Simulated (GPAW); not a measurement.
Crystal: CdTe.

```
Te Cd
1.0
     0.00000    3.20500    3.20500
     3.20500    0.00000    3.20500
     3.20500    3.20500    0.00000
Te Cd
1 1
Direct
  0.75000 0.75000 0.75000
  0.00000 0.00000 0.00000
```

- Program: GPAW 26.7.0
- Task: relaxation of cell and atoms
- Functional: BLYP
- Dispersion: D3(BJ)
- Potentials or basis: PAW data sets generated in the run's folder for this functional
- Cutoff: 600 eV
- Basis: pw
- k mesh: 7 × 7 × 7
- Occupations: fermi-dirac, width 0.05 eV
- Spin: no spin polarisation

At the start: pressure 1.7 GPa; volume 32.92 Å³/atom.

How do energy, volume and symmetry change on relaxing?

Over 10 steps the energy falls by 6.6 meV/atom and the volume is 34.28 Å³/atom (+4.1 %); space group F-43m (No. 216, to 0.05 Å).

The path:
```csv
step,energy change (eV),largest force (eV/Å),pressure (GPa),volume (Å³)
1,0.0000,0.0000,1.70,65.84
2,-0.0034,0.0000,1.45,66.19
3,-0.0084,0.0000,1.00,66.84
4,-0.0122,0.0000,0.43,67.70
5,-0.0131,0.0000,-0.15,68.67
6,-0.0131,0.0000,-0.15,68.66
7,-0.0131,0.0000,-0.14,68.64
8,-0.0132,0.0000,-0.12,68.62
9,-0.0132,0.0000,-0.11,68.59
10,-0.0132,0.0000,-0.09,68.55
```

Final structure:
```
Te Cd
1.0
     0.00000    3.24834    3.24834
     3.24834    0.00000    3.24834
     3.24834    3.24834    0.00000
Te Cd
1 1
Direct
  0.75000 0.75000 0.75000
  0.00000 0.00000 0.00000
```

Caveat: the real-space grid changes only in steps as the cell moves.

Cost: the BLYP+D3(BJ) cell relaxation behind this (2 atoms in its input) took 1.8 min of wall time on one thread of Arm Neoverse V2. The host was shared with other jobs, which can slow a run.
